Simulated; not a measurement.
# Li3Hg: the cost of one run

Computed with an electronic-structure code (DFT PBE, scalar-relativistic, plane waves, PAW, unless a step's input says otherwise).

**1. The starting structure**

The structure is cubic, space group Fm-3m (No. 225). Conventional cell: a = 6.561 Å, b = 6.561 Å, c = 6.561 Å, α = 90.00°, β = 90.00°, γ = 90.00°. Li (site symmetry -43m) is surrounded by 4 Li at 2.84 Å and 4 Hg at 2.84 Å. Around Li (site symmetry m-3m) lie 8 Li at 2.84 Å. Hg (site symmetry m-3m) has 8 Li at 2.84 Å as nearest neighbours.

As a file:

```
CELL_PARAMETERS angstrom
0.00000 3.28050 3.28050
3.28050 0.00000 3.28050
3.28050 3.28050 0.00000
ATOMIC_POSITIONS crystal
Li 0.25000 0.25000 0.25000
Li 0.75000 0.75000 0.75000
Li 0.50000 0.50000 0.50000
Hg 0.00000 0.00000 0.00000
```

The structure comes from the Crystallography Open Database.

(A quick probe on a coarse mesh, which set the mesh and smearing, is not shown.)

**3. Full relaxation**

Input file input.yaml:

```yaml
crystal:
  lattice:
    - [0.0, 3.2805002459, 3.2805002459]
    - [3.2805002459, 0.0, 3.2805002459]
    - [3.2805002459, 3.2805002459, 0.0]
  atoms:
    - { symbol: Li, position: [0.25, 0.25, 0.25] }
    - { symbol: Li, position: [0.75, 0.75, 0.75] }
    - { symbol: Li, position: [0.5, 0.5, 0.5] }
    - { symbol: Hg, position: [0.0, 0.0, 0.0] }
basis:
  ecutwfc: 420
kpoints:
  mp_grid: { grid: [12, 12, 12] }
hamiltonian:
  xc: pbe
scf:
  occupations: { method: gaussian, width: 0.1 }
output:
  forces: true
  stress: true
  eigenvalues: true
relax:
  adjacent_minimum: "off"
  f_tol: 0.005
  max_steps: 80
  cell: { stress_tol: 0.05 }
```

On the command line:

```console
dft run input.yaml --threads 2 --pin off --max-ram 5632MiB --backend cpu --events-out ev --progress --plain --runs-dir out
```

Q: Estimate wall time and peak memory on 2 threads of AMD EPYC 7R43 (Zen 3), shared host.

About 7.3 s, with a peak of 0.44 GiB.
